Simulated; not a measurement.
BaMn2P2:

```
CELL_PARAMETERS angstrom
-2.01850 2.01850 6.53050
2.01850 -2.01850 6.53050
2.01850 2.01850 -6.53050
ATOMIC_POSITIONS crystal
Ba 0.00000 0.00000 0.00000
Mn 0.25000 0.75000 0.50000
Mn 0.75000 0.25000 0.50000
P 0.64300 0.64300 0.00000
P 0.35700 0.35700 0.00000
```

```yaml
Program: an electronic-structure code
Task: relaxation of cell and atoms
Functional: PBE
Dispersion: D4
Potentials_or_basis: built-in PAW
Cutoff: "420 eV (not typed: the program's choice for these potentials)"
k_mesh: 9 × 9 × 9
Occupations: fermi-dirac, width 0.05 eV
Spin: collinear spin, ferromagnetic start
Starting_moments: "[0.0, 4.0, 4.0, 0.0, 0.0] μB"
```

At the start: volume 21.29 Å³/atom.

Problem. How do energy, volume and symmetry change on relaxing?

Solution. It ends after 7 steps and the volume is 17.97 Å³/atom (-15.6 %); space group I4/mmm (No. 139, to 0.05 Å); moment 2.88 μB per cell.

Step by step:
```
step  energy change (eV)  largest force (eV/Å)  volume (Å³)
   1              0.0000                1.4604       106.43
   2             -0.8317                1.2881        94.73
   3             -1.0652                0.3157        90.34
   4             -1.0757                0.0182        89.83
   5             -1.0758                0.0026        89.85
   6             -1.0759                0.0009        89.86
   7             -1.0739                0.0011        89.86
```

Final structure:
```yaml
crystal:
  lattice:
    - [-1.87949, 1.87949, 6.35932]
    - [1.87949, -1.87949, 6.35932]
    - [1.87949, 1.87949, -6.35932]
  atoms:
    - { symbol: Ba, position: [0.00000, 0.00000, 0.00000] }
    - { symbol: Mn, position: [0.25000, 0.75000, 0.50000] }
    - { symbol: Mn, position: [0.75000, 0.25000, 0.50000] }
    - { symbol: P, position: [0.65084, 0.65084, 0.00000] }
    - { symbol: P, position: [0.34916, 0.34916, 0.00000] }
```

Caveat: the volume moved by over 15 %; the plane-wave basis is chosen anew once the cell has moved, so the energies of steps on either side of that aren't comparable; the volume moved by -16 % from the deposited cell, more than functionals usually miss; only a ferromagnetic start was run, and an antiferromagnetic order may lie lower in energy.

Time and hardware: the PBE+D4 cell relaxation behind this (5 atoms in its input) took 5.3 min (wall time) on 2 threads of Intel Xeon at 2.5 GHz (Skylake/Cascade Lake), with a peak memory of 0.73 GiB. Launch command: `dft run input.yaml --threads 2 --pin off --max-ram 5632MiB --backend cpu --events-out ev --progress --plain --runs-dir out`. The host was shared with other jobs. The program was a development build.
